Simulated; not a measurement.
**Property card for HfGeS**

These are results of DFT PBEsol, scalar-relativistic, plane waves, PAW, not measurements.

Settings: cutoff 420 eV, Γ-centred mesh 10×10×6 on the computed 6-atom cell, Gaussian smearing of 0.10 eV; no spin polarisation.

The structure is relaxed at this level of theory with its symmetry kept. Whether it is the stable form of this composition wasn't checked.

```
Hf Ge S
1.0
     3.58481    0.00000    0.00000
     0.00000    3.58481    0.00000
     0.00000    0.00000    7.89885
Hf Ge S
2 2 2
Direct
  0.00000 0.50000 0.27544
  0.50000 0.00000 0.72456
  0.00000 0.00000 0.00000
  0.50000 0.50000 0.00000
  0.00000 0.50000 0.61884
  0.50000 0.00000 0.38116
```

(1) Formation energy from the elements' standard states (uncorrected)?

(2) Density of states at the Fermi level?

(3) Löwdin character within 0.5 eV of the Fermi level?

(4) Bulk modulus?

(5) Its pressure derivative?

(6) Bader charges (e)?

Spin-orbit coupling is left out, which matters for the bands of heavy elements.

Answers

(1) -1.165 eV/atom.

(2) 0.40 states/eV per cell.

(3) Hf 5d 64 %, Ge 4p 15 %, S 3p 8 %, unprojected 5 %.

(4) 136 GPa.

(5) 4.4.

(6) Hf (2 in the cell) 1.71, Ge (2 in the cell) -0.55, S (2 in the cell) -1.16.

Cost: 12 of the runs behind this (inputs of 2 to 32 atoms) took 0.92 s to 4.5 min of wall time each (median 89 s), on 1 to 8 threads of Arm Neoverse V1 or Arm Neoverse V2 (where recorded). Some hosts were shared, so the times are rough. The program was a development build.
